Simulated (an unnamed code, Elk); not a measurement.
Field gradients against strain in BaO

```yaml
crystal:
  lattice:
    - [0.00000, 2.75000, 2.75000]
    - [2.75000, 0.00000, 2.75000]
    - [2.75000, 2.75000, 0.00000]
  atoms:
    - { symbol: Ba, position: [0.00000, 0.00000, 0.00000] }
    - { symbol: O, position: [0.50000, 0.50000, 0.50000] }
```

Atoms are numbered in the order listed.

Conventional cell: a = 5.500 Å, b = 5.500 Å, c = 5.500 Å, α = 90.00°, β = 90.00°, γ = 90.00°. Ba (atom 1) is surrounded by 6 O at 2.75 Å. Around O (atom 2) lie 6 Ba at 2.75 Å.

The cell is COD entry 5910030, as deposited and not checked against the literature; nothing was relaxed. It differs from other determinations.

Computed with DFT, PBE, all-electron APW+lo, Dirac cores, scalar-relativistic bands in Elk 11.2.3 with local patches.

Settings: a Γ-centred 8×8×8 k mesh, Fermi–Dirac smearing of 0.0272 eV, R·Kmax = 8 on the mean sphere radius, lmax = 10, no spin polarisation; local orbitals for empty d or f shells were added to the species files; the unnamed code's LAPW agrees with Elk's plain run of this crystal within 0.15 eV in the gap (where the two part, Elk's levels and gaps are left out).

The strain is applied along the Cartesian axes of the cell as listed (the other components stay zero). Fractional coordinates are held (clamped ions).

The columns are Cartesian components of the electric field gradient at the nuclei, in 10²¹ V/m².

Spin–orbit coupling is left out, which moves gradients at and beside heavy atoms by some per cent and at worst by a factor of two.

Only quantities that a quadratic follows smoothly over the whole series are listed; rougher ones are left out.

```tsv
εzz	Vzz at Ba1	Vzz at O2
-0.0300	-4.81	-1.21
-0.0100	-1.54	-0.39
0.0000	0.00	0.00
0.0200	2.86	0.72
0.0300	4.20	1.06
```

Problem. Fit the series and give the gradient–strain slopes.

Solution. Least-squares fits y = p0 + p1 x + p2 x² to the rows give Vzz at Ba1: p1 = 150, p2 = -340; Vzz at O2: p1 = 37.8, p2 = -81. The slopes p1 are in 10²¹ V/m² per unit strain, for clamped ions.

Problem. One run, at εzz = -0.0200, is withheld. Predict its row.

Solution. The fits give -3.14, -0.79; the run gave -3.14, -0.79.

Wall times with 2 atoms in the input: unnamed code, 20 s, on one thread of various Arm Neoverse and Intel Xeon processors. Time covers all that its run computed. The hosts were shared with other jobs. The unnamed code was a development build.
